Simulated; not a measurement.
Crystal: HgSe.

```xyz
2
Lattice="0.0000 2.9046 2.9046 2.9046 0.0000 2.9046 2.9046 2.9046 0.0000" Properties=species:S:1:pos:R:3 pbc="T T T"
Hg    0.0000    0.0000    0.0000
Se    2.9046    2.9046    2.9046
```

Measurements of this composition are mostly on another form, of space group No. 216.

Base run:

```yaml
Program: an electronic-structure code
Functional: LDA
Potentials_or_basis: built-in PAW
Cutoff: "420 eV (not typed: the program's choice for these potentials)"
k_mesh: 6 × 6 × 6
Occupations: fermi-dirac, width 0.05 eV
Spin: spin-orbit coupling, no magnetisation
```

Its results: band gap on the k mesh none (metal or under the smearing width); pressure -7.0 GPa.

Q: After a change of settings the same cell gave: band gap on the k mesh none (metal or under the smearing width); pressure -1.1 GPa. Which change was it?
A. functional from LDA to PBE
B. k mesh from 6 × 6 × 6 to 8 × 8 × 8; spin from spin-orbit coupling, no magnetisation to no spin polarisation; potential files from those of the base run to others of the same set
C. functional from LDA to PBEsol

A: A.

PBE binds less tightly than LDA, so the same cell stands under more pressure.

Caveats: the PAW data sets come from PBE, with cores solved anew for the run's functional, which leaves a small shift of forces and pressure (some runs).

Wall-clock times with 2 atoms in the input: LDA band structure, 3.9 s; LDA band structure with spin-orbit coupling, 22 s; PBE band structure with spin-orbit coupling, 22 s; PBEsol band structure with spin-orbit coupling, 34 s. They ran on 2 threads of Arm Neoverse V1. Each time covers all that its run computed. The hosts were shared with other jobs. The program was a development build.
